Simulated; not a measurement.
## BaTiO3: stiffness from a series of strains

```yaml
crystal:
  lattice:
    - [3.98410, 0.00000, 0.00000]
    - [0.00000, 2.83705, 2.84580]
    - [0.00000, -2.83705, 2.84580]
  atoms:
    - { symbol: Ba, position: [0.00000, 0.00000, 0.00000] }
    - { symbol: Ti, position: [0.50000, 0.50790, 0.50790] }
    - { symbol: O, position: [0.00000, 0.49210, 0.49210] }
    - { symbol: O, position: [0.50000, 0.50251, 0.99371] }
    - { symbol: O, position: [0.50000, 0.99371, 0.50251] }
```

Atom numbers follow the list: Ba1, Ti2, O3, O4, O5.

Conventional cell: a = 3.984 Å, b = 5.674 Å, c = 5.692 Å, α = 90.00°, β = 90.00°, γ = 90.00°. Ba (atom 1) has 12 O at 2.80 to 2.89 Å as nearest neighbours. Ti (atom 2) has 6 O at 1.95 to 2.07 Å as nearest neighbours. O (atom 3) has 2 Ti at 1.99 Å as nearest neighbours. O (atom 4) has 2 Ti at 1.95 to 2.07 Å as nearest neighbours.

The geometry is COD entry 9016084, unchecked; take it as a test cell.

Spin–orbit coupling is left out, though it moves levels of the heavy atoms by tenths of an eV or more.

Computed with an electronic-structure code, DFT, PBEsol, all-electron LAPW, scalar-relativistic.

The runs use a Γ-centred 8×8×8 k mesh, Fermi–Dirac smearing of 0.05 eV, basis error target 1 meV/atom, no spin polarisation.

The strain is applied along the Cartesian axes of the cell as listed (the other components stay zero). Fractional coordinates are held (clamped ions).

σ is the change of stress from the unstrained cell, whose pressure is -4.32 GPa (positive in compression); in σ tension is positive, so slopes are stress–strain coefficients at that pressure.

Only quantities that a quadratic follows smoothly over the whole series are listed; rougher ones are left out.

| εxx = εyy | σzz (GPa) | σxx (GPa) |
| --- | --- | --- |
| -0.0300 | -5.96 | -14.04 |
| -0.0200 | -3.75 | -8.79 |
| -0.0100 | -1.77 | -4.13 |
| 0.0000 | 0.00 | 0.00 |
| 0.0100 | 1.58 | 3.64 |
| 0.0300 | 4.24 | 9.65 |

Task: Fit the series and read off the stiffness at zero strain.

Result: Least-squares fits y = p0 + p1 x + p2 x² to the rows give σzz (GPa): p1 = 170, p2 = -960; σxx (GPa): p1 = 394, p2 = -2400. So C13 + C23 = 170 GPa and C11 + C12 = 394 GPa, for these axes.

Task: One run, at εxx = εyy = 0.0200, is withheld. Predict its row.

Result: The fits give 3.01, 6.91; the run gave 2.99, 6.85.

Cost: 7 timed runs behind this (inputs of 5 atoms) took 1.7 to 2.8 min of wall time each (median 2.6 min), on 2 threads of Arm Neoverse V2 or Intel Xeon Platinum 8488C (Sapphire Rapids). Launch command: `dft run input.yaml --threads 2 --pin off --max-ram 8192MiB --backend cpu --events-out ev --progress --plain --runs-dir out`. The hosts were shared, so the times are rough. The program was a development build.
